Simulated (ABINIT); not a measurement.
Runs of ABINIT 10.8.3 (patched build) on Si. It takes space group I4_1/amd (No. 141, tetragonal). The conventional cell has a = 4.743 Å, b = 4.743 Å, c = 2.659 Å, α = 90.00°, β = 90.00°, γ = 90.00°. Si (site symmetry -4m2) is surrounded by 6 Si at 2.46 to 2.66 Å. This isn't the form of Si at room conditions, which is diamond.

```csv
task,potentials or basis,cell,cutoff (eV),fine-grid cutoff,cutoff smearing ecutsm (Ha),stop of the response cycle (tolvrs),q points,q points (reduced),gap on the mesh (eV),pressure (GPa)
positron lifetime,JTH PAW LDA v2.0,as given,299,598.65 eV,-,-,-,-,none,-0.7
single point,PseudoDojo NC SR LDA v0.4.1 standard,as given,381,-,-,-,-,-,none,-1.0
single point,JTH PAW LDA v2.0,as given,299,598.65 eV,-,-,-,-,none,-0.7
phonons at a zone-boundary q,PseudoDojo NC SR LDA v0.4.1 standard,cell relaxed at zero pressure by an earlier run,435,-,0.5,1e-09,"["P", "X"]","[[0.25, 0.25, 0.25], [0.0, 0.0, 0.5]]",none,0.0
single point,PseudoDojo NC SR LDA v0.4.1 standard,cell relaxed,435,-,-,-,-,-,none,(a)
relaxation of cell and atoms,PseudoDojo NC SR LDA v0.4.1 standard,relaxed,435,-,0.5,-,-,-,none,0.0
```

Alike in all rows: level LDA; no spin polarisation; k mesh 8 × 8 × 8; smearing fermi-dirac 0.05 eV.

Question: Fill in the values left out.

Answer: (a) -0.1.

Caveats: the PAW basis is incomplete for the positron (some runs); the mesh is coarse for a metal's response (some runs).

A gap of «none» marks a metal or a gap under the smearing width.

Time and hardware: 6 timed runs behind this took 4.7 s to 3.9 min of wall time each (median 6.6 s), on one thread of Arm Neoverse V2 or Intel Xeon Platinum 8375C (Ice Lake). Of these: LDA single point (3 runs), 4.7 to 7.6 s each; LDA cell relaxation, 31 s. Launch command: `abinit run.abi > log 2>&1`. Each time covers all that its run computed. The hosts were shared with other jobs.
